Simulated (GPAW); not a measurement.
Write an ASE script for GPAW 26.7.0 that does the following.

```yaml
Task: single point
Functional: PBE
Potentials_or_basis: GPAW PAW data sets (gpaw-data 1.2.1)
Cutoff: 800 eV
Basis: pw
k_mesh: 10 × 10 × 6
Occupations: fermi-dirac, width 0.05 eV
Spin: no spin polarisation
Maxiter: 150
```

The structure of Ta2C lies in Ta2C.xyz:

```xyz
3
Lattice="3.1059000000 0.0000000000 0.0000000000 -1.5529500000 2.6897883016 0.0000000000 0.0000000000 0.0000000000 4.9464000000" Properties=species:S:1:pos:R:3 pbc="T T T"
Ta     1.5776186108      0.9183555913      3.7185501816
Ta    -0.0100786455      1.7919692440      1.2819485952
C      0.0348606216     -0.0012104047      0.0296536680
```

The cell isn't the ideal one: atoms moved at random, drawn with an rms of 0.05 Å.

These files were run (other wordings do the same):

run.py

```python
from ase.dft.bandgap import bandgap
from ase.io import read, write
from ase.units import GPa
from gpaw import GPAW, PW

atoms = read('Ta2C.xyz')

calc = GPAW(mode=PW(800),
            xc='PBE',
            kpts={'size': (10, 10, 6), 'gamma': True},
            occupations={'name': 'fermi-dirac', 'width': 0.05},
            nbands=29,
            convergence={'density': 1e-05, 'energy': 1e-05},
            maxiter=150,
            txt='gpaw.txt')
atoms.calc = calc
energy = atoms.get_potential_energy()
forces = atoms.get_forces()
stress = atoms.get_stress()
calc.write('gs.gpw')
write('result.traj', atoms)
print(f'Energy: {energy:.6f} eV')
print('Forces (eV/A):')
print(forces.round(4))
print('Stress (GPa):', (stress / GPa).round(3))
print('Fermi level:', round(calc.get_fermi_level(), 4), 'eV')
print(f'Gap: {bandgap(calc)[0]:.4f} eV, direct: {bandgap(calc, direct=True)[0]:.4f} eV')
```

Potentials or basis: GPAW PAW data sets (gpaw-data 1.2.1), pw.

Run with:

```console
$ OMP_NUM_THREADS=1 python run.py
```

Results of the run:

The pressure is 4.2 GPa and the largest force is 0.563 eV/Å. The band gap on the k mesh is none (metal or under the smearing width).

It took 5.5 min on 1 thread of Intel(R) Xeon(R) Platinum 8488C (Sapphire Rapids), on a shared host, peak memory 0.6 GiB.
